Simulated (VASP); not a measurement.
Here is a VASP 6.6.1 calculation.

INCAR

```
SYSTEM = SrAlSi
ALGO = Normal ; EDIFF = 1E-8
ENCUT = 520 ; GGA = CA
ISIF = 2 ; ISMEAR = -1
LASPH = .True. ; LCHARG = .False.
LEFG = .True. ; LREAL = .False.
LWAVE = .False. ; NBANDS = 16
NELM = 100 ; PREC = Accurate
SIGMA = 0.05
```

File KPOINTS:

```
k-points
0
Gamma
  9 9 7
  0 0 0
```

Contents of POSCAR:

```
SrAlSi
1.0
    4.2497802178      0.0000000000      0.0000000000
   -2.1248901089      3.6804176291      0.0000000000
    0.0000000000      0.0000000000      4.7794960900
Sr Al Si
1 1 1
Direct
    0.0000000000      0.0000000000      0.0000000000
    0.6666666667      0.3333333333      0.5000000000
    0.3333333333      0.6666666667      0.5000000000
```

Potentials or basis: VASP PAW LDA potentials, release 64 (Sr_sv, Al, Si).

Run with:

```bash
$ cat potpaw_LDA.64/Sr_sv/POTCAR potpaw_LDA.64/Al/POTCAR potpaw_LDA.64/Si/POTCAR > POTCAR
$ mpirun -np 1 vasp_std > vasp.out
```

(1) Predict the band gap on the k mesh.

(2) Estimate the pressure.

## Answers

(1) none (metal or under the smearing width).

(2) -2.9 GPa.

Run time: the VASP run behind this (3 atoms in its input) took 35 s of wall time on one MPI rank of Intel Xeon Platinum 8259CL (Skylake/Cascade Lake). The host was shared with other jobs, which can slow a run.
